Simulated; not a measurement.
Here is a calculation.

input.yaml

```yaml
crystal:
  lattice:
    - [0.0, 3.182, 3.182]
    - [3.182, 0.0, 3.182]
    - [3.182, 3.182, 0.0]
  atoms:
    - { symbol: Pt, position: [0.0, 0.0, 0.0] }
    - { symbol: In, position: [0.75, 0.75, 0.75] }
    - { symbol: In, position: [0.25, 0.25, 0.25] }
hamiltonian:
  xc: lda
  pseudopotentials: { kind: paw_fr }
magnetization:
  noncollinear: true
  spin_orbit: true
kpoints:
  mp_grid: { grid: [5, 5, 5] }
  band_path:
    path:
      - [[0.0, 0.0, 0.0], [0.5, 0.0, 0.5], [0.5, 0.25, 0.75], [0.375, 0.375, 0.75], [0.0, 0.0, 0.0], [0.5, 0.5, 0.5], [0.625, 0.25, 0.625], [0.5, 0.25, 0.75], [0.5, 0.5, 0.5], [0.375, 0.375, 0.75]]
      - [[0.625, 0.25, 0.625], [0.5, 0.0, 0.5]]
    npoints: 14
scf:
  occupations: { method: fermi_dirac, width: 0.05 }
  n_extra_bands: 7
output:
  forces: true
  stress: true
  eigenvalues: true
  fatbands: true
  write_density: true
  write_potential: true
  elf: true
  volumetric_format: npy
```

Potentials or basis: built-in PAW.

Command:

```sh
$ dft run input.yaml --threads 2 --pin off --max-ram 5632MiB --backend cpu --events-out ev --progress --plain --runs-dir out
```

Q: Predict the pressure.

A: -2.8 GPa.

Q: What does it give for the band gap on the k mesh?

A: None (metal or under the smearing width).

Levels at the corners of the path, in eV from the Fermi level:
| point | band 42 | band 43 | band 44 | band 45 | band 46 | band 47 | band 48 | band 49 | band 50 | band 51 |
| --- | --- | --- | --- | --- | --- | --- | --- | --- | --- | --- |
| Γ | 0.89 | 3.66 | 3.66 | 4.44 | 4.44 | 4.50 | 4.50 | 4.50 | 4.50 | 5.27 |
| X | -2.25 | -1.60 | -1.60 | -1.52 | -1.52 | 1.58 | 1.58 | 3.62 | 3.62 | 9.74 |
| W | -2.26 | -2.18 | -2.18 | -0.93 | -0.93 | 4.72 | 4.72 | 4.77 | 4.77 | 6.29 |
| K | -2.47 | -1.71 | -1.71 | -0.55 | -0.55 | 2.47 | 2.47 | 5.49 | 5.49 | 7.43 |
| Γ | 0.89 | 3.66 | 3.66 | 4.44 | 4.44 | 4.50 | 4.50 | 4.50 | 4.50 | 5.27 |
| L | -2.46 | 1.07 | 1.07 | 1.84 | 1.84 | 3.25 | 3.25 | 3.40 | 3.40 | 4.80 |
| U | -2.47 | -1.71 | -1.71 | -0.55 | -0.55 | 2.47 | 2.47 | 5.49 | 5.49 | 7.43 |
| W | -2.26 | -2.18 | -2.18 | -0.93 | -0.93 | 4.72 | 4.72 | 4.77 | 4.77 | 6.29 |
| L | -2.46 | 1.07 | 1.07 | 1.84 | 1.84 | 3.25 | 3.25 | 3.40 | 3.40 | 4.80 |
| K | -2.47 | -1.71 | -1.71 | -0.55 | -0.55 | 2.47 | 2.47 | 5.49 | 5.49 | 7.43 |
| U | -2.47 | -1.71 | -1.71 | -0.55 | -0.55 | 2.47 | 2.47 | 5.49 | 5.49 | 7.43 |
| X | -2.25 | -1.60 | -1.60 | -1.52 | -1.52 | 1.58 | 1.58 | 3.62 | 3.62 | 9.74 |

Caveat: the PAW data sets come from PBE, with cores solved anew for the run's functional, which leaves a small shift of forces and pressure.
